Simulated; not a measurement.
**LaNi₄B**

The computed numbers are results of PBE, scalar-relativistic (collinear spin) in a plane-wave PAW code at 420 eV, Γ-centred 6×6×4 mesh, 0.05 eV Gaussian smearing. The datasets are the program's generated set soft_2.

```
CELL_PARAMETERS angstrom
5.10663 0.00000 0.00000
-2.55331 4.42247 0.00000
0.00000 0.00000 7.01468
ATOMIC_POSITIONS crystal
La 0.00000 0.00000 0.50000
La 0.00000 0.00000 0.00000
Ni 0.50000 0.00000 0.29512
Ni 0.50000 0.50000 0.29512
Ni 0.00000 0.50000 0.29512
Ni 0.00000 0.50000 0.70488
Ni 0.50000 0.50000 0.70488
Ni 0.50000 0.00000 0.70488
Ni 0.33333 0.66667 0.00000
Ni 0.66667 0.33333 0.00000
B 0.33333 0.66667 0.50000
B 0.66667 0.33333 0.50000
```

The chain of runs began from a cell as deposited in COD, expanded in volume. The relaxed cell keeps the space group but stands far from the database's in volume, proportions or bond lengths, so the results may not describe the measured structure. The database's entry of this formula in the relaxed cell's space group, P6/mmm, has axes of 5.232 × 5.232 × 7.036 Å and 13.90 Å³/atom (2005), the relaxed one 5.107 × 5.107 × 7.015 Å and 13.20.

Magnetic state: non-magnetic, site spin moments none.

The run above is the reference. The same cell was run again with other input settings; several of them aren't fit for production, so the rows show the settings' effect and aren't properties of the material.

| keys changed | outcome | ΔE (meV/atom) | P (GPa) | gap on the mesh (eV) | cell moment (μB) | largest force component (eV/Å) | SCF iterations | rough core-seconds | new warnings |
| --- | --- | --- | --- | --- | --- | --- | --- | --- | --- |
| none (reference) | converged | 0.0 | 0.0 | metal | 0.00 | 0.001 | – | – | – |
| kpoints.mp_grid.grid: [6, 6, 4] → [8, 8, 5] | converged | 1.9 | 0.1 | metal | 0.00 | 0.002 | 16 | 110 | – |
| basis.ecutwfc: 420 → "300 eV" | converged | 208.4 | 0.9 | metal | 0.00 | 0.054 | 16 | 40 | cutoff below recommended |
| hamiltonian.dispersion: "d3bj" | converged | – | -5.0 | metal | 0.00 | 0.024 | 15 | 60 | – |
| hamiltonian.pseudopotentials: {"kind": "nc"} | converged | – | -20.4 | metal | 0.00 | 2.263 | 19 | 70 | cutoff below recommended |
| hamiltonian.hubbard: {"sites": [{"species": "La", "l": "f", "u_eff": 4.0}], "double_counting": "fll"} | converged | – | 1.3 | metal | 0.00 | 0.014 | 20 | 70 | filled band counts differ across k points |
| scf.mixing.algorithm: "msr1"; scf.mixing.beta: 0.3; scf.mixing.preconditioner: "ldos" | converged | 0.0 | 0.0 | metal | 0.00 | 0.001 | 14 | 60 | – |

ΔE is the energy with the smearing extrapolated to zero. It is left out where the change alters the Hamiltonian or the spin treatment. The varied runs start from atomic densities (corrected by the program's trained start where that serves), with the default search for lower states unless a row changes it.

Q: What happens with these changes: basis.xc_grid: 1; scf.occupations.method: "gaussian" → "cold"; scf.occupations.width: 0.05 → 0.1?

A: outcome converged, ΔE (meV/atom) -0.2, P (GPa) 0.0, gap on the mesh (eV) metal, cell moment (μB) 0.00, largest force component (eV/Å) 0.007, SCF iterations 18, rough core-seconds 70.

Other pseudopotential files need their own cutoff; where it is too low, pressure and moments show the cutoff and not the files.

The pair part of a dispersion correction pulls inward (a three-body part mostly pushes out), and in metals and ionic crystals with large ions it often overbinds.

1 further run (cut off, refused for memory, with changed atoms or starts, or in doubt) is left out.

Of the reference: Spin–orbit coupling, which matters for such heavy elements, is left out.

Hardware for the timed runs behind this: 4 threads of Intel Xeon 6975P-C (Granite Rapids). The hosts were shared with other jobs. The program was a development build.
